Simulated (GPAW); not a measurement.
## TlBiSe2: equation of state with LDA

TlBiSe2:

```
Bi Tl Se
1.0
     2.14116    1.23620    7.58498
    -2.14116    1.23620    7.58498
     0.00000   -2.47240    7.58498
Bi Tl Se
1 1 2
Direct
  0.00000 0.00000 0.00000
  0.50000 0.50000 0.50000
  0.26120 0.26120 0.26120
  0.73880 0.73880 0.73880
```

The cell comes from a database or a generator and needn't be the stable form of this composition.

| Quantity | Value |
| --- | --- |
| Program | GPAW 26.7.0 |
| Task | equation of state |
| Functional | LDA |
| Potentials or basis | the program's PAW data sets (release 1.2.1) made for this functional |
| Cutoff | 600 eV |
| Basis | pw |
| k mesh | 5 × 5 × 5 |
| Occupations | fermi-dirac, width 0.05 eV |
| Spin | no spin polarisation |
| Ranks | 4 |
| Maxiter | 150 |
| Eos scales | [0.94, 0.96, 0.98, 1.0, 1.02, 1.04, 1.06] |

```json
{
  "Equilibrium volume": "28.11 Å³/atom (rough: see the caveat)",
  "Bulk modulus at fixed shape and positions": "56 GPa (rough)"
}
```

Energy against volume, from the lowest point:
| volume (Å³/atom) | energy (meV/atom) |
| --- | --- |
| 28.308 | 0.00 |
| 28.911 | 3.48 |
| 29.513 | 10.78 |
| 30.115 | 21.49 |
| 30.717 | 35.20 |
| 31.320 | 51.60 |
| 31.922 | 70.38 |

Run time: 4.3 min on 4 MPI ranks on Arm Neoverse V1, with other jobs on the host, peak memory 0.67 GiB a rank.

Caveat: the minimum lies near or beyond the end of the volumes run; the cell was scaled at fixed shape and fractional positions, which overstates the stiffness of a crystal with free parameters, most of all of layers and chains; the program warned that so skewed a cell can give wrong results.
